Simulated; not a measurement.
**Relaxing TiAu**

All numbers below come from an electronic-structure code, DFT PBE, scalar-relativistic, plane waves, PAW.

The start is a database structure of TiAu, space group P4/nmm (No. 129).

The final relaxation ran on this input, with the default PAW datasets:

```yaml
crystal:
  lattice:
    - [3.32226218, 0.0, 0.0]
    - [0.0, 3.32226218, 0.0]
    - [0.0, 0.0, 6.10292196]
  atoms:
    - { symbol: Ti, position: [0.0, 0.5, 0.86449885] }
    - { symbol: Ti, position: [0.5, 0.0, 0.13550115] }
    - { symbol: Au, position: [0.0, 0.5, 0.36034485] }
    - { symbol: Au, position: [0.5, 0.0, 0.63965515] }
basis:
  ecutwfc: 420
kpoints:
  mp_grid: { grid: [14, 14, 8] }
hamiltonian:
  xc: pbe
scf:
  occupations: { method: gaussian, width: 0.1 }
output:
  forces: true
  stress: true
  eigenvalues: true
  write_density: true
  write_potential: true
  elf: true
  volumetric_format: npy
relax:
  adjacent_minimum: "off"
  f_tol: 0.01
  max_steps: 80
  cell: { stress_tol: 0.05 }
```

Launched as:

```bash
dft run input.yaml --threads 1 --pin off --max-ram 2560MiB --backend cpu --events-out ev --progress --plain --runs-dir out
```

Time: 2.9 min on 1 thread of Arm Neoverse V1, with other jobs on the host, peak memory 0.6 GiB.

End of the output:

```
SCF converged after 9 iterations
Free energy (F): -31299.774691 eV
Harris-Foulkes:  -31299.774691 eV  (|F-HF|=3.64e-12)
Internal energy: -31299.763763 eV  (E = F + TS)
E sigma→0 (E₀):  -31299.769227 eV
Entropy (-TS):   -0.010928 eV (-2.732 meV/atom)
Fermi energy:    17.197051 eV
--- Per-component energies (eV) ---
  E_band       = -797.755725
  E_kinetic    = 1751.563551
  E_local      = -5469.300021  (includes V_loc(G=0)·N_el)
  E_nonlocal   = 157.592237
  E_hartree    = 2309.663260
  E_xc         = -653.065451
  E_vxc        = -797.205754  (∫ρ·V_xc dr)
  E_paw        = -21504.771877  (= ΣΔE_a)
  E_vpaw       = -1059.735257  (= ΣTr[D̂ρ^β])
  E_aug_tail   = 0.002998  (compensation charges beyond the density's cutoff)
  E_ewald      = -7891.448460
  E_smearing   = -0.010928  (= −TS)
  E_closure    = 0.000000  (closes the sum)
  Σ components = -31299.774691   (vs F -31299.774691, Δ=0.00e0)
--- Forces (eV/Å), atoms counted from 1 ---
  atom   1  Ti     0.00000000     0.00000000     0.00022897
  atom   2  Ti     0.00000000     0.00000000    -0.00022897
  atom   3  Au     0.00000000     0.00000000     0.00241452
  atom   4  Au     0.00000000     0.00000000    -0.00241452
  max |Σ_I F_I| component: 4.34e-19 eV/Å
--- Stress (GPa, compression-positive) ---
       -0.002092       0.000000       0.000000
        0.000000      -0.002092       0.000000
        0.000000       0.000000       0.021644
  P = ⅓ Tr σ = 0.0058 GPa (0.058 kbar)
--- Relaxed structure (5 steps of the walk, 4 accepted, 1 SCFs on fresh bases) ---
  F+E_penalty+E_count = -31299.77469056 eV   max|allowed force component| = 2.415e-3 eV/Å   (the final SCF, on the basis selected at the relaxed cell)
  cell:  # Å, volume = 68.6220 Å³
    - [3.350185, 0.000000, 0.000000]
    - [0.000000, 3.350185, 0.000000]
    - [0.000000, 0.000000, 6.114005]
  atoms:
    - { symbol: Ti, position: [0.000000, 0.5, 0.865288] }
    - { symbol: Ti, position: [0.5, 0.000000, 0.134712] }
    - { symbol: Au, position: [0.000000, 0.5, 0.359432] }
    - { symbol: Au, position: [0.5, 0.000000, 0.640568] }
```

Total energies depend on the potentials used, so only differences within one code and one set of settings carry meaning.

The result has space group P4/nmm (No. 129). Ti is coordinated by 4 Au at 2.74 Å, 4 Ti at 2.89 Å, 2 Au at 3.02–3.09 Å and 4 Ti at 3.35 Å; Au has 4 Ti at 2.74 Å, 4 Au at 2.93 Å, 2 Ti at 3.02–3.09 Å and 4 Au at 3.35 Å.

Against the elements it lies at -0.45 eV/atom. The zero of energy is the elements' standard structures at the same level; no fitted shifts are applied.

For metals, differences of a few meV/atom aren't resolved. Spin–orbit coupling is left out.

Symmetry constrained the relaxation, so the result can be a saddle point.